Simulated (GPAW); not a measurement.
# Co3Mo (P6_3/mmc) in GPAW: a series of runs

Aim: see how the results for Co3Mo move with the level of theory and the settings. Levels: PBEsol, LDA. Tasks: band structure.

Everything below comes from runs of GPAW 26.7.0. Logs are shortened: lines on timing, memory, paths and dates and some standing lists are left out, and cuts for length are marked. The log counts tension as positive stress, the text compression.

### 1 Starting point

It takes space group P6_3/mmc (No. 194, hexagonal). Conventional cell: a = 5.125 Å, b = 5.125 Å, c = 4.112 Å, α = 90.00°, β = 90.00°, γ = 120.00°. Mo (site symmetry -6m2) has 12 Co at 2.55 to 2.56 Å as nearest neighbours. Around Co (site symmetry mm2) lie 8 Co at 2.50 to 2.62 Å and 4 Mo at 2.55 to 2.56 Å.

### 2 Band structure, PBEsol, collinear spin, ferromagnetic start

Input file run.py:

```python
from ase import Atoms
from ase.dft.bandgap import bandgap
from ase.io import write
from ase.units import GPa
from gpaw import GPAW, PW, setup_paths

setup_paths.insert(0, '.')

atoms = Atoms(['Mo', 'Mo', 'Co', 'Co', 'Co', 'Co', 'Co', 'Co'],
              cell=[[5.1245, 0.0, 0.0],
                    [-2.56225, 4.4379471817, 0.0],
                    [0.0, 0.0, 4.1125]],
              scaled_positions=[[0.6666666667, 0.3333333333, 0.75],
                                [0.3333333333, 0.6666666667, 0.25],
                                [0.6745999999, 0.8372999999, 0.75],
                                [0.8372999999, 0.1627000001, 0.25],
                                [0.1627000001, 0.3254000001, 0.75],
                                [0.3254000001, 0.1627000001, 0.25],
                                [0.1627000001, 0.8372999999, 0.75],
                                [0.8372999999, 0.6745999999, 0.25]],
              pbc=True)
atoms.set_initial_magnetic_moments([1.0, 1.0, 2.0, 2.0, 2.0, 2.0, 2.0, 2.0])

calc = GPAW(mode=PW(600),
            xc='PBEsol',
            kpts={'size': (4, 4, 4), 'gamma': True},
            occupations={'name': 'fermi-dirac', 'width': 0.05},
            nbands=76,
            convergence={'density': 1e-05, 'energy': 1e-05},
            maxiter=150,
            txt='gpaw.txt')
atoms.calc = calc
energy = atoms.get_potential_energy()
forces = atoms.get_forces()
stress = atoms.get_stress()
calc.write('gs.gpw')
write('result.traj', atoms)
print(f'Energy: {energy:.6f} eV')
print('Forces (eV/A):')
print(forces.round(4))
print('Stress (GPa):', (stress / GPa).round(3))
print('Moments:', calc.get_magnetic_moments().round(3))
print('Fermi level:', round(calc.get_fermi_level(), 4), 'eV')
print(f'Gap: {bandgap(calc)[0]:.4f} eV, direct: {bandgap(calc, direct=True)[0]:.4f} eV')

path = atoms.cell.bandpath('GMKGALHA,LM,KH', npoints=60, eps=1e-4)
bs_calc = calc.fixed_density(kpts=path, symmetry='off', nbands=104,
                             convergence={'bands': 'CBM+6.0', 'eigenstates': 1e-6}, txt='bands.txt')
bs = bs_calc.band_structure()
bs.write('bs.json')
print(f'Gap on the path: {bandgap(bs_calc)[0]:.4f} eV')
```

Potentials or basis: PAW data sets generated in the run's folder for this functional, pw.

Started as:

```console
$ gpaw-setup -f PBEsol Co Mo
$ OMP_NUM_THREADS=1 python run.py
```

gpaw.txt:

```text
__  _  _
 | _ |_)|_||  |
 |__||  | ||/\| - 26.7.0

Input parameters:
  mode=PW(ecut=600.0),
  convergence={'density': 1e-05, 'energy': 1e-05},
  kpts=MonkhorstPack(size=(4, 4, 4), gamma=True),
  maxiter=150,
  nbands=76,
  occupations=Occupations(name='fermi-dirac', width=0.05),
  xc=XC(name='PBEsol')

Diagonalizing LCAO Hamiltonian
Converting LCAO to pw mode

         Co    Co

           Co    Mo
            Mo    Co

              Co    Co

Atoms  # Å, Bohr magnetons
|   | symbol |         x |        y |        z |    initial magnetic moments |
|---|--------|-----------|----------|----------|-----------------------------|
| 0 |     Mo |  2.562250 | 1.479316 | 3.084375 | ( 0.0000,  0.0000,  1.0000) |
| 1 |     Mo | -0.000000 | 2.958631 | 1.028125 | ( 0.0000,  0.0000,  1.0000) |
| 2 |     Co |  1.311616 | 3.715893 | 3.084375 | ( 0.0000,  0.0000,  2.0000) |
| 3 |     Co |  3.873866 | 0.722054 | 1.028125 | ( 0.0000,  0.0000,  2.0000) |
| 4 |     Co |  0.000000 | 1.444108 | 3.084375 | ( 0.0000,  0.0000,  2.0000) |
| 5 |     Co |  1.250634 | 0.722054 | 1.028125 | ( 0.0000,  0.0000,  2.0000) |
| 6 |     Co | -1.311616 | 3.715893 | 3.084375 | ( 0.0000,  0.0000,  2.0000) |
| 7 |     Co |  2.562250 | 2.993839 | 1.028125 | ( 0.0000,  0.0000,  2.0000) |

Unit cell  # Å
| periodic |         x |        y |        z |  lengths |     angles |
|----------|-----------|----------|----------|----------|------------|
|      yes |  5.124500 | 0.000000 | 0.000000 | 5.124500 |  90.000000 |
|      yes | -2.562250 | 4.437947 | 0.000000 | 5.124500 |  90.000000 |
|      yes |  0.000000 | 0.000000 | 4.112500 | 4.112500 | 120.000000 |

Number of symmetries: 12
Symmetry operations  # r_c * U_cc + t_c -> r_c
|    | kind |            matrix            |
|----|------|------------------------------|
|  0 |  σ   |  1, 1, 0,  0,-1, 0,  0, 0, 1 |
|  1 |  S6  |  1, 1, 0, -1, 0, 0,  0, 0,-1 |
|  2 |  E   |  1, 0, 0,  0, 1, 0,  0, 0, 1 |
|  3 |  C2  |  1, 0, 0, -1,-1, 0,  0, 0,-1 |
|  4 |  C2  |  0, 1, 0,  1, 0, 0,  0, 0,-1 |
|  5 |  C3  |  0, 1, 0, -1,-1, 0,  0, 0, 1 |
|  6 |  S6  |  0,-1, 0,  1, 1, 0,  0, 0,-1 |
|  7 |  σ   |  0,-1, 0, -1, 0, 0,  0, 0, 1 |
|  8 |  σ   | -1, 0, 0,  1, 1, 0,  0, 0, 1 |
|  9 |  i   | -1, 0, 0,  0,-1, 0,  0, 0,-1 |
| 10 |  C3  | -1,-1, 0,  1, 0, 0,  0, 0, 1 |
| 11 |  C2  | -1,-1, 0,  0, 1, 0,  0, 0,-1 |

BZ-sampling:
  Number of BZ points: 64
  Number of IBZ points: 13

  Monkhorst-Pack size: [4, 4, 4]
  Monkhorst-Pack shift: [0.125, 0.125, 0.125]

K-points  # in reciprocal-cell coordinates
|     |                                coordinates |     weight |
|-----|--------------------------------------------|------------|
|   0 | (  0.00000000,   0.00000000,   0.00000000) | 0.01562500 |
|   1 | (  0.00000000,   0.00000000,   0.25000000) | 0.03125000 |
|   2 | (  0.00000000,   0.00000000,   0.50000000) | 0.01562500 |
|   3 | (  0.25000000,   0.00000000,  -0.25000000) | 0.09375000 |
|   4 | (  0.25000000,   0.00000000,   0.00000000) | 0.09375000 |
|   5 | (  0.25000000,   0.00000000,   0.25000000) | 0.09375000 |
|   6 | (  0.25000000,   0.00000000,   0.50000000) | 0.09375000 |
|   7 | (  0.50000000,   0.25000000,   0.00000000) | 0.09375000 |
|   8 | (  0.50000000,   0.25000000,   0.25000000) | 0.18750000 |
|   9 | (  0.50000000,   0.25000000,   0.50000000) | 0.09375000 |
| ... |                                            |            |
|  12 | (  0.50000000,   0.50000000,   0.50000000) | 0.04687500 |

Plane wave coefficients: 3148
Cutoff: 600.0 eV

Spin-components: 2 (collinear spins)
Bands:           76
Projectors:      48
Spin-degeneracy: 1
Datatype:        complex128

Parallelization:
  kpt:    1
  domain: 1
  band:   1

Density:
  Valence electrons: 82.0
  Components: 2
  Grid points: [30 30 24]
  Charge: 0.0  # |e|

Potential:
  Grid points: [30 30 24]

species:
  Mo:
    name:    Molybdenum
    Z:       42.0
    valence: 14
    core:    28
    charge:  0.0  # [|e|]
    compensation charges:
      type: gauss
      rc: 0.38  # [Å]
      lmax: 2
    cutoffs:
      filter: 2.16  # [Å]
      core: 1.42  # [Å]
    projectors
    | kind |    occ | energy [eV] | rcut [Å] |
    |------|--------|-------------|----------|
    |   4s |  2.000 |     -64.262 |    1.238 |
    |   5s |  1.000 |      -4.116 |    1.238 |
    |   4p |  6.000 |     -38.461 |    1.296 |
    |   5p |  0.000 |      -1.012 |    1.296 |
    |   4d |  5.000 |      -3.770 |    1.296 |
    |    d |        |      23.442 |    1.296 |

    Using partial waves for Mo as LCAO basis

  Co:
    name:    Cobalt
    Z:       27.0
    valence: 9
    core:    18
    charge:  0.0  # [|e|]
    compensation charges:
      type: gauss
      rc: 0.32  # [Å]
      lmax: 2
    cutoffs:
      filter: 1.87  # [Å]
      core: 2.55  # [Å]
    projectors
    | kind |    occ | energy [eV] | rcut [Å] |
    |------|--------|-------------|----------|
    |   4s |  2.000 |      -5.488 |    1.005 |
    |   4p |  0.000 |      -1.248 |    1.058 |
    |   3d |  7.000 |      -8.230 |    1.005 |
    |    s |        |      21.723 |    1.005 |
    |    p |        |      25.963 |    1.058 |
    |    d |        |      18.981 |    1.005 |

    Using partial waves for Co as LCAO basis

Reference energy: -447362.585419  # eV

eigensolver:
[... 26 lines left out ...]
convergence criteria:
- Maximum integral of absolute [dens]ity change: 1e-05 electrons / valence electron
- Maximum [total energy] change in last 3 cyles: 1e-05 eV / valence electron
- Maximum integral of absolute [eigenst]ate change: 4e-08 eV^2 / valence electron
maximum number of iterations: 150

SCF iterations
|iter     | |      energy | eigst |  dens |  magmom |
|---------|-|-------------|-------|-------|---------|
|iter:   1| |  -77.317823 | +0.54 |       | +13.9974|
|iter:   2| |  -77.312412 | -1.34 | -0.81 | +13.5639|
|iter:   3| |  -77.825070 | -1.54 | -0.86 | +11.4055|
|iter:   4| |  -78.244140 | -1.88 | -0.88 |  +7.7358|
|iter:   5| |  -78.509399 | -2.00 | -1.11 |  +4.4249|
|iter:   6| |  -78.594842 | -2.54 | -1.56 |  +1.2441|
|iter:   7| |  -78.642922 | -3.43 | -1.74 |  +2.0888|
|iter:   8| |  -78.663773 | -3.31 | -2.05 |  +1.8855|
|iter:   9| |  -78.664077 | -4.17 | -2.47 |  +1.8463|
|iter:  10| |  -78.663792c| -4.62 | -2.74 |  +1.8611|
|iter:  11| |  -78.663436c| -5.18 | -3.05 |  +1.8548|
|iter:  12| |  -78.663274c| -5.95 | -3.37 |  +1.8359|
|iter:  13| |  -78.663260c| -6.61 | -3.82 |  +1.8317|
|iter:  14| |  -78.663291c| -7.36 | -4.30 |  +1.8322|
|iter:  15| |  -78.663303c| -7.61c| -4.93 |  +1.8331|
|iter:  16| |  -78.663308c| -8.10c| -5.37c|  +1.8334|

Converged in 16 steps
Energy contributions relative to reference atoms: (reference = -447362.585419)

Energy contributions:
  Kinetic:          -5.982536
  Coulomb:          -0.592506
  Zero:             -0.791529
  External:          0.000000
  Xc:              -71.270882
  Entropy:          -0.051713
  Spinorbit:         0.000000
  ----------------------------
  Free energy:     -78.689165
  Extrapolated:    -78.663308

dipole moment: (-0.000006, -0.000010, -0.000010)  # |e|*Ang

Total magnetic moment: (0.000000, 0.000000, 1.833419)

Local magnetic moments
|        x |        y |         z |
|----------|----------|-----------|
| 0.000000 | 0.000000 | -0.181898 |  # Mo   0
| 0.000000 | 0.000000 | -0.181898 |  # Mo   1
| 0.000000 | 0.000000 |  0.394590 |  # Co   2
| 0.000000 | 0.000000 |  0.394590 |  # Co   3
| 0.000000 | 0.000000 |  0.394590 |  # Co   4
| 0.000000 | 0.000000 |  0.394590 |  # Co   5
| 0.000000 | 0.000000 |  0.394590 |  # Co   6
| 0.000000 | 0.000000 |  0.394590 |  # Co   7

Fermi level: 11.782
Eigenvalues  # (at kpt = [0.000, 0.000, 0.000])
| band index |      eig [eV] | occ [0-1] |      eig [eV] | occ [0-1] |
|------------|---------------|-----------|---------------|-----------|
|          0 |       -49.359 |     1.000 |       -49.474 |     1.000 |
|        ... |               |           |               |           |
|         32 |        10.271 |     1.000 |        10.619 |     1.000 |
|         33 |        10.320 |     1.000 |        10.633 |     1.000 |
|         34 |        10.320 |     1.000 |        10.633 |     1.000 |
|         35 |        10.653 |     1.000 |        10.887 |     1.000 |
|         36 |        10.677 |     1.000 |        11.004 |     1.000 |
|         37 |        10.677 |     1.000 |        11.004 |     1.000 |
|         38 |        11.628 |     0.956 |        12.127 |     0.001 |
|         39 |        11.751 |     0.653 |        12.203 |     0.000 |
|         40 |        11.779 |     0.518 |        12.282 |     0.000 |
|         41 |        12.227 |     0.000 |        12.288 |     0.000 |
|         42 |        12.789 |     0.000 |        13.008 |     0.000 |
|         43 |        12.789 |     0.000 |        13.008 |     0.000 |
|         44 |        12.838 |     0.000 |        13.127 |     0.000 |
|         45 |        12.838 |     0.000 |        13.127 |     0.000 |
|         46 |        12.854 |     0.000 |        13.136 |     0.000 |
|        ... |               |           |               |           |
|         75 |        32.646 |     0.000 |        32.634 |     0.000 |

No gap
No difference between direct/indirect transitions

Forces  # eV/Ang
|        x |        y |        z |
|----------|----------|----------|
| -0.00000 |  0.00000 |  0.00000 |  # Mo   0
|  0.00000 | -0.00000 | -0.00000 |  # Mo   1
|  0.03056 |  0.01764 | -0.00000 |  # Co   2
|  0.03056 | -0.01764 |  0.00000 |  # Co   3
|  0.00000 | -0.03528 | -0.00000 |  # Co   4
| -0.03056 | -0.01764 |  0.00000 |  # Co   5
| -0.03056 |  0.01764 | -0.00000 |  # Co   6
| -0.00000 |  0.03528 |  0.00000 |  # Co   7

Stress tensor  # eV/Ang^3
|        x |         y |         z |
|----------|-----------|-----------|
| 0.083516 | -0.000000 |  0.000000 |
| 0.000000 |  0.083516 | -0.000000 |
| 0.000000 | -0.000000 |  0.091504 |

# Writing to gs.gpw (mode='')
```

Wall time 13 min (1 thread of Arm Neoverse V2, shared host); peak memory 1.1 GiB.

Results:

```yaml
Free_energy: -78.6892 eV
Pressure: -13.8 GPa
Largest_force: 0.035 eV/Å
Band_gap_along_the_path: none (metal or under the smearing width)
Net_moment: 1.83 μB per cell
Site_moments: Mo -0.18; Co +0.39 μB
```

Forces in eV/Å, atoms in the order of the input:
```
Mo   0.000  0.000  0.000
Mo   0.000  0.000  0.000
Co   0.031  0.018  0.000
Co   0.031 -0.018  0.000
Co   0.000 -0.035  0.000
Co  -0.031 -0.018  0.000
Co  -0.031  0.018  0.000
Co   0.000  0.035  0.000
```

Levels at the corners of the path, in eV from the Fermi level:
Spin up:
```
point  band 40  band 41  band 42  band 43  band 44  band 45
    Γ    -0.03     0.00     0.44     1.01     1.01     1.06
    M    -0.85    -0.36    -0.13     0.00     0.33     0.40
    K    -0.73    -0.73    -0.15     0.35     0.35     0.54
    Γ    -0.03     0.00     0.44     1.01     1.01     1.06
    A    -0.07     0.46     0.46     0.46     0.46     0.67
    L    -0.96    -0.33    -0.33     0.35     0.35     0.39
    H    -0.95    -0.26    -0.26     0.38     0.38     0.57
    A    -0.07     0.46     0.46     0.46     0.46     0.67
    L    -0.96    -0.33    -0.33     0.35     0.35     0.39
    M    -0.85    -0.36    -0.13     0.00     0.33     0.40
    K    -0.73    -0.73    -0.15     0.35     0.35     0.54
    H    -0.95    -0.26    -0.26     0.38     0.38     0.57
```
Spin down:
```csv
point,band 36,band 37,band 38,band 39,band 40,band 41,band 42,band 43,band 44,band 45
Γ,-0.90,-0.78,-0.78,0.34,0.42,0.50,0.51,1.23,1.23,1.35
M,-1.01,-0.75,-0.74,-0.53,-0.46,0.00,0.16,0.40,0.53,0.66
K,-0.82,-0.80,-0.69,-0.69,-0.27,-0.27,0.38,0.63,0.63,0.80
Γ,-0.90,-0.78,-0.78,0.34,0.42,0.50,0.51,1.23,1.23,1.35
A,-0.08,-0.08,-0.08,0.43,0.43,0.66,0.66,0.66,0.66,0.66
L,-0.89,-0.77,-0.77,-0.75,-0.75,0.12,0.12,0.67,0.67,0.75
H,-0.84,-0.84,-0.84,-0.71,-0.71,0.26,0.26,0.75,0.75,0.84
A,-0.08,-0.08,-0.08,0.43,0.43,0.66,0.66,0.66,0.66,0.66
L,-0.89,-0.77,-0.77,-0.75,-0.75,0.12,0.12,0.67,0.67,0.75
M,-1.01,-0.75,-0.74,-0.53,-0.46,0.00,0.16,0.40,0.53,0.66
K,-0.82,-0.80,-0.69,-0.69,-0.27,-0.27,0.38,0.63,0.63,0.80
H,-0.84,-0.84,-0.84,-0.71,-0.71,0.26,0.26,0.75,0.75,0.84
```

Caveat: the k mesh is coarse (spacing up to 0.38 Å⁻¹), so the values aren't converged.

(Part 1 of 2 ends here.)
